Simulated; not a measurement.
# Si (Cmce): reference runs

Reference runs on Si: the cell as given and a disturbed copy.

All numbers are computed with an electronic-structure code; they aren't measurements. Logs are shortened: lines on timing, memory, paths and dates and some standing lists are left out, and cuts for length are marked.

### 1 Starting point

Symmetry: Cmce, No. 64, orthorhombic system. The conventional cell has a = 8.750 Å, b = 5.155 Å, c = 5.183 Å, α = 90.00°, β = 90.00°, γ = 90.00°. Si (site symmetry 2) has 10 Si at 2.60 to 2.84 Å as nearest neighbours. Si (site symmetry m) has 9 Si at 2.41 to 2.77 Å as nearest neighbours.

This isn't the form of Si at room conditions, which is diamond.

### 2 Single point, PBE

File input.yaml:

```yaml
crystal:
  lattice:
    - [4.375222, -2.577344, 0.0]
    - [4.375222, 2.577344, 0.0]
    - [0.0, 0.0, 5.183067]
  atoms:
    - { symbol: Si, position: [0.794285, 0.794285, 0.0] }
    - { symbol: Si, position: [0.294285, 0.294285, 0.5] }
    - { symbol: Si, position: [0.205715, 0.205715, 0.0] }
    - { symbol: Si, position: [0.705715, 0.705715, 0.5] }
    - { symbol: Si, position: [0.15562, 0.84438, 0.67413] }
    - { symbol: Si, position: [0.84438, 0.15562, 0.32587] }
    - { symbol: Si, position: [0.34438, 0.65562, 0.17413] }
    - { symbol: Si, position: [0.65562, 0.34438, 0.82587] }
hamiltonian:
  xc: pbe
  pseudopotentials: { kind: paw }
kpoints:
  mp_grid: { grid: [6, 6, 5] }
scf:
  occupations: { method: fermi_dirac, width: 0.05 }
output:
  forces: true
  stress: true
  eigenvalues: true
  write_density: true
  write_potential: true
  elf: true
  volumetric_format: npy
```

Potentials or basis: built-in PAW.

Run with:

```
$ dft run input.yaml --threads 4 --pin off --max-ram 10240MiB --backend cpu --events-out ev --progress --plain --runs-dir out
```

What it wrote:

```text
Warning: RAYON_NUM_THREADS=4 ignored (pool sized by the plan → 4); use --threads N
Engine: dft, x86_64-unknown-linux-gnu
Pseudopotentials: kind: paw
Pseudopotential: Si, paw, valence charge 4, recommended cutoff 420 eV (normal), Si.paw
Functional definition: PBE
  parameter kappa = 0.804
  parameter beta = 0.06672455060314922
  exchange = pbe_x(kappa = kappa, mu = beta*pi^2/3)
  correlation = pbe_c(beta = beta)
Crystal: 8 atoms, lattice volume = 116.893 Å³
Basis set: ecut = 420 eV, 2287 PW (Γ), exchange–correlation on 72×72×72 points (8 copies of the dense FFT grid, shifted against one another)
Bands: 24, of which v1, the nominal top of the filled ones, is band 16 counted from 1 (15 counted from 0)
Symmetry: 8 space group operations
Space group: Cmce (ITA 64), of the structure as read, at distance tolerance 4.9e-5 Å
k-points: 39 of 180
Non-local potential: Si, projectors of the file, l = 0: 2, l = 1: 2, l = 2: 2
PAW form: soft (Blöchl's): semilocal exchange-correlation on the pseudo side does not see the compensation charge
PAW one-centre angular grid: Si, 110 points (default); XC on 64 Gauss nodes
Initial density: superposition of atomic densities (neutral atoms: chi_scale 0, normalization atom), corrected by the library's trained network
Initial wavefunctions: pseudopotential atomic-orbital guess
Functional: x = pbe(κ = 0.804, μ = 0.2195149727645171), c = pbe(β = 0.06672455060314922)
SCF iter   1: F=—  HF=-5083.060363 eV  |F-HF|=—  |Δ(HF+E_count)|=         —  Δρ=3.27e-3  dr2=7.21e-3  ethr=1.77e-3  ⟨swp⟩=7.1  Hψ=5416  notcnv=0  defer=2
preconditioner: auto → Kerker (q_TF=auto, 2.198 Å⁻¹)  [metal: Δε(μ)=0.033 eV  Ē_g=7.990 eV  σ=0.050 eV  W_gap=0.16  n_scr=20 (ndim 8)  ℏωp=19.4 eV  f_vac=0.000  D(μ)=3.68/eV (n_scr^D=20)]
SCF iter   2: F=—  HF=-5083.061979 eV  |F-HF|=—  |Δ(HF+E_count)|=   1.62e-3  Δρ=1.92e-3  dr2=2.53e-3  ethr=2.25e-5  ⟨swp⟩=1.9  Hψ=1446  notcnv=0  defer=9
SCF iter   3: F=—  HF=-5083.062589 eV  |F-HF|=—  |Δ(HF+E_count)|=   6.10e-4  Δρ=1.51e-4  dr2=1.99e-5  ethr=7.89e-6  ⟨swp⟩=2.0  Hψ=1507  notcnv=0  defer=9
SCF iter   4: F=—  HF=-5083.062620 eV  |F-HF|=—  |Δ(HF+E_count)|=   3.06e-5  Δρ=5.66e-5  dr2=2.84e-6  ethr=6.23e-8  ⟨swp⟩=1.0  Hψ=892  notcnv=0  defer=9
iter 5 did not close the SCF: its close was put off for the readings that it lacked (scf_convergence_deferred on its scf_iter line)
SCF iter   5: F=-5083.062621 eV  HF=-5083.062621 eV  |F-HF|=6.60e-9  |Δ(HF+E_count)|=   9.33e-7  Δρ=5.05e-6  dr2=2.86e-8  ethr=8.87e-9  ⟨swp⟩=2.0  Hψ=1516  notcnv=0  defer=9
SCF iter   6: F=-5083.062621 eV  HF=-5083.062621 eV  |F-HF|=2.76e-10  |Δ(HF+E_count)|=   3.84e-9  Δρ=9.40e-7  dr2=1.08e-9  ethr=8.95e-11  ⟨swp⟩=8.4  Hψ=5590  notcnv=0
SCF 1 converged in 6 iterations: F = -5083.062621 eV  dr2 = 1.08e-9
SCF converged after 6 iterations
Free energy (F): -5083.062621 eV
Harris-Foulkes:  -5083.062621 eV  (|F-HF|=2.76e-10)
Internal energy: -5083.032803 eV  (E = F + TS)
E sigma→0 (E₀):  -5083.047712 eV
Entropy (-TS):   -0.029818 eV (-3.727 meV/atom)
Fermi energy:    10.526296 eV
--- Per-component energies (eV) ---
  E_band       = 153.955647
  E_kinetic    = 329.415767
  E_local      = 7.254514  (includes V_loc(G=0)·N_el)
  E_nonlocal   = 202.800362
  E_hartree    = 6.622576
  E_xc         = -448.041474
  E_vxc        = -382.698318  (∫ρ·V_xc dr)
  E_paw        = -4098.106653  (= ΣΔE_a)
  E_vpaw       = -16.061770  (= ΣTr[D̂ρ^β])
  E_aug_tail   = 0.000056  (compensation charges beyond the density's cutoff)
  E_ewald      = -1082.977951
  E_smearing   = -0.029818  (= −TS)
  E_closure    = 0.000000  (closes the sum)
  Σ components = -5083.062621   (vs F -5083.062621, Δ=0.00e0)
--- Forces (eV/Å), atoms counted from 1 ---
  atom   1  Si    -0.05225200     0.00000000     0.00000000
  atom   2  Si    -0.05225200     0.00000000     0.00000000
  atom   3  Si     0.05225200     0.00000000     0.00000000
  atom   4  Si     0.05225200    -0.00000000    -0.00000000
  atom   5  Si     0.00000000     0.03074727     0.02723803
  atom   6  Si     0.00000000    -0.03074727    -0.02723803
  atom   7  Si     0.00000000    -0.03074727     0.02723803
  atom   8  Si     0.00000000     0.03074727    -0.02723803
  max |Σ_I F_I| component: 2.43e-17 eV/Å
--- Stress (GPa, compression-positive) ---
        0.054019       0.000000       0.000000
        0.000000       0.174982       0.000000
        0.000000       0.000000       1.064203
  P = ⅓ Tr σ = 0.4311 GPa (4.311 kbar)
--- Band table (eV; the first three rows and the last of 39) ---
  k-point 0: bands = ["-3.8477", "1.2295", "1.7209", "2.7706", "3.1967", "3.2604", "3.5062", "3.7285", "4.3688", "7.8494", "7.8930", "8.1413", "8.1936", "8.2025", "8.2225", "8.6244", "8.7941", "8.8033", "9.1697", "9.2464", "11.2141", "16.2012", "16.3333", "16.8888"]
  k-point 1: bands = ["-3.6320", "-0.4344", "2.9678", "3.3979", "3.4687", "3.7036", "3.7682", "3.9175", "4.5561", "6.1007", "6.5930", "6.6868", "6.8828", "7.0389", "7.4042", "9.8929", "10.6642", "10.7127", "10.9619", "11.1111", "12.4141", "13.1987", "16.9271", "16.9563"]
  k-point 2: bands = ["-2.9868", "-1.9172", "3.5560", "3.9712", "4.0643", "4.1904", "4.3758", "4.8529", "5.0110", "5.1186", "5.4303", "5.5358", "5.6873", "6.1900", "6.5174", "9.3468", "12.9527", "13.1576", "13.1596", "13.3881", "13.5093", "14.6393", "15.7916", "15.8199"]
  k-point 38: bands = ["-1.4712", "-0.6921", "-0.4084", "0.3578", "1.9774", "2.6629", "3.1502", "3.8140", "7.7806", "8.5364", "9.2069", "9.2081", "9.6225", "9.6723", "10.0456", "10.5418", "10.5778", "10.6458", "11.5092", "11.7745", "12.0526", "12.4505", "13.1235", "13.8150"]
```

Wall time 0.67 s (4 threads of AMD EPYC 9R45 (Zen 5), shared host); peak memory 0.51 GiB.

Results:

* Free energy: -5083.0626 eV
* Pressure: 0.4 GPa
* Largest force: 0.052 eV/Å
* Band gap on the k mesh: none (metal or under the smearing width)

Forces in eV/Å, atoms in the order of the input:
```
Si  -0.052  0.000  0.000
Si  -0.052  0.000  0.000
Si   0.052  0.000  0.000
Si   0.052  0.000  0.000
Si   0.000  0.031  0.027
Si   0.000 -0.031 -0.027
Si   0.000 -0.031  0.027
Si   0.000  0.031 -0.027
```

Stress tensor (GPa, compression positive):
```
0.05 0.00 0.00
0.00 0.17 0.00
0.00 0.00 1.06
```

### 3 Single point, PBE (atoms moved at random, drawn with an rms of 0.05 Å)

File input.yaml:

```yaml
crystal:
  lattice:
    - [4.375222, -2.577344, 0.0]
    - [4.375222, 2.577344, 0.0]
    - [0.0, 0.0, 5.183067]
  atoms:
    - { symbol: Si, position: [0.792032, 0.798847, 0.004728] }
    - { symbol: Si, position: [0.298527, 0.28353, 0.50775] }
    - { symbol: Si, position: [0.199971, 0.207709, 0.002375] }
    - { symbol: Si, position: [0.724701, 0.695475, 0.494243] }
    - { symbol: Si, position: [0.158174, 0.851941, 0.678181] }
    - { symbol: Si, position: [0.844485, 0.154574, 0.322068] }
    - { symbol: Si, position: [0.338828, 0.660214, 0.174307] }
    - { symbol: Si, position: [0.651729, 0.333986, 0.824143] }
hamiltonian:
  xc: pbe
  pseudopotentials: { kind: paw }
kpoints:
  mp_grid: { grid: [6, 6, 5] }
scf:
  occupations: { method: fermi_dirac, width: 0.05 }
output:
  forces: true
  stress: true
  eigenvalues: true
```

Potentials or basis: built-in PAW.

Run with:

```
$ dft run input.yaml --threads 4 --pin off --max-ram 10240MiB --backend cpu --events-out ev --progress --plain --runs-dir out
```

What it wrote:

```text
Warning: RAYON_NUM_THREADS=4 ignored (pool sized by the plan → 4); use --threads N
[... 8 set-up lines as earlier in the session ...]
Crystal: 8 atoms, lattice volume = 116.893 Å³
Basis set: ecut = 420 eV, 2287 PW (Γ), exchange–correlation on 72×72×72 points (8 copies of the dense FFT grid, shifted against one another)
Bands: 24, of which v1, the nominal top of the filled ones, is band 16 counted from 1 (15 counted from 0)
Symmetry: 1 space group operations
Space group: P1 (ITA 1), of the structure as read, at distance tolerance 4.9e-5 Å
k-points: 92 of 180 (time reversal used)
[... 6 set-up lines as earlier in the session ...]
SCF iter   1: F=—  HF=-5083.030382 eV  |F-HF|=—  |Δ(HF+E_count)|=         —  Δρ=3.23e-3  dr2=7.48e-3  ethr=1.77e-3  ⟨swp⟩=6.9  Hψ=12837  notcnv=0  defer=5
preconditioner: auto → Kerker (q_TF=auto, 2.198 Å⁻¹)  [metal: Δε(μ)=0.021 eV  Ē_g=7.986 eV  σ=0.050 eV  W_gap=0.10  n_scr=20 (ndim 8)  ℏωp=19.4 eV  f_vac=0.000  D(μ)=3.62/eV (n_scr^D=20)]
SCF iter   2: F=—  HF=-5083.031859 eV  |F-HF|=—  |Δ(HF+E_count)|=   1.48e-3  Δρ=1.90e-3  dr2=2.57e-3  ethr=2.34e-5  ⟨swp⟩=1.8  Hψ=3371  notcnv=0  defer=27
SCF iter   3: F=—  HF=-5083.032416 eV  |F-HF|=—  |Δ(HF+E_count)|=   5.57e-4  Δρ=1.56e-4  dr2=2.10e-5  ethr=8.03e-6  ⟨swp⟩=2.0  Hψ=3550  notcnv=0  defer=27
SCF iter   4: F=—  HF=-5083.032415 eV  |F-HF|=—  |Δ(HF+E_count)|=   6.81e-7  Δρ=5.33e-5  dr2=2.55e-6  ethr=6.57e-8  ⟨swp⟩=1.0  Hψ=2100  notcnv=0  defer=27
iter 5 did not close the SCF: its close was put off for the readings that it lacked (scf_convergence_deferred on its scf_iter line)
SCF iter   5: F=-5083.032416 eV  HF=-5083.032416 eV  |F-HF|=6.59e-9  |Δ(HF+E_count)|=   7.87e-7  Δρ=5.63e-6  dr2=3.60e-8  ethr=7.96e-9  ⟨swp⟩=2.0  Hψ=3530  notcnv=0  defer=27
SCF iter   6: F=-5083.032416 eV  HF=-5083.032416 eV  |F-HF|=3.28e-10  |Δ(HF+E_count)|=   3.53e-9  Δρ=8.71e-7  dr2=9.71e-10  ethr=1.13e-10  ⟨swp⟩=5.5  Hψ=8046  notcnv=0
SCF 1 converged in 6 iterations: F = -5083.032416 eV  dr2 = 9.71e-10
SCF converged after 6 iterations
Free energy (F): -5083.032416 eV
Harris-Foulkes:  -5083.032416 eV  (|F-HF|=3.28e-10)
Internal energy: -5083.002977 eV  (E = F + TS)
E sigma→0 (E₀):  -5083.017697 eV
Entropy (-TS):   -0.029439 eV (-3.680 meV/atom)
Fermi energy:    10.521843 eV
--- Per-component energies (eV) ---
  E_band       = 153.973774
  E_kinetic    = 329.415239
  E_local      = 7.079157  (includes V_loc(G=0)·N_el)
  E_nonlocal   = 202.825070
  E_hartree    = 6.702560
  E_xc         = -448.062354
  E_vxc        = -382.718646  (∫ρ·V_xc dr)
  E_paw        = -4098.076163  (= ΣΔE_a)
  E_vpaw       = -16.032119  (= ΣTr[D̂ρ^β])
  E_aug_tail   = 0.000055  (compensation charges beyond the density's cutoff)
  E_ewald      = -1082.886541
  E_smearing   = -0.029439  (= −TS)
  E_closure    = -0.000000  (closes the sum)
  Σ components = -5083.032416   (vs F -5083.032416, Δ=0.00e0)
--- Forces (eV/Å), atoms counted from 1 ---
  atom   1  Si    -0.22014261    -0.08433784    -0.09477975
  atom   2  Si     0.04570823     0.05353276    -0.14731980
  atom   3  Si     0.20738134     0.01272742     0.03943159
  atom   4  Si    -0.13871150     0.08838930     0.17605860
  atom   5  Si    -0.00462191    -0.10591559    -0.13777417
  atom   6  Si    -0.00608239     0.05463480     0.13057109
  atom   7  Si    -0.01288874    -0.30165611    -0.00790165
  atom   8  Si     0.12935809     0.28262617     0.04171459
  max |Σ_I F_I| component: 9.15e-7 eV/Å
--- Stress (GPa, compression-positive) ---
        0.582140       0.129423       0.303285
        0.129423      -0.281017       0.073760
        0.303285       0.073760       1.114492
  P = ⅓ Tr σ = 0.4719 GPa (4.719 kbar)
--- Band table (eV; the first three rows and the last of 92) ---
  k-point 0: bands = ["-3.8513", "1.2419", "1.6783", "2.8006", "3.1558", "3.2592", "3.5128", "3.7696", "4.3495", "7.8370", "7.9400", "8.0697", "8.1639", "8.2284", "8.2911", "8.5966", "8.8044", "8.8578", "9.1514", "9.2567", "11.1640", "16.1850", "16.3192", "16.8703"]
  k-point 1: bands = ["-3.6359", "-0.4387", "2.9913", "3.3222", "3.4551", "3.6862", "3.7913", "3.9815", "4.5396", "6.1254", "6.5796", "6.6426", "6.8923", "7.0914", "7.3976", "9.9358", "10.6376", "10.6839", "10.9589", "11.1572", "12.3725", "13.1912", "16.8707", "16.9488"]
  k-point 2: bands = ["-2.9920", "-1.9196", "3.5828", "3.9074", "4.0513", "4.2035", "4.3956", "4.8557", "4.9895", "5.1336", "5.4327", "5.4838", "5.7561", "6.1779", "6.5354", "9.3652", "12.9478", "13.0903", "13.1773", "13.3877", "13.5686", "14.6048", "15.7696", "15.8768"]
  k-point 91: bands = ["-1.4654", "-0.7238", "-0.3909", "0.3245", "2.0086", "2.6584", "3.1717", "3.8119", "7.7994", "8.5015", "9.1909", "9.2253", "9.5980", "9.6988", "10.0690", "10.4770", "10.5906", "10.6579", "11.5136", "11.7682", "12.0448", "12.4491", "13.1534", "13.8479"]
```

It took 1.6 s on 4 threads of AMD EPYC 9R45 (Zen 5), shared host; peak memory 0.55 GiB.

What came out:

| Item | Value |
| --- | --- |
| Free energy | -5083.0324 eV |
| Pressure | 0.5 GPa |
| Largest force | 0.314 eV/Å |
| Band gap on the k mesh | none (metal or under the smearing width) |

Forces on the atoms (eV/Å):
```
Si  -0.220 -0.084 -0.095
Si   0.046  0.054 -0.147
Si   0.207  0.013  0.039
Si  -0.139  0.088  0.176
Si  -0.005 -0.106 -0.138
Si  -0.006  0.055  0.131
Si  -0.013 -0.302 -0.008
Si   0.129  0.283  0.042
```
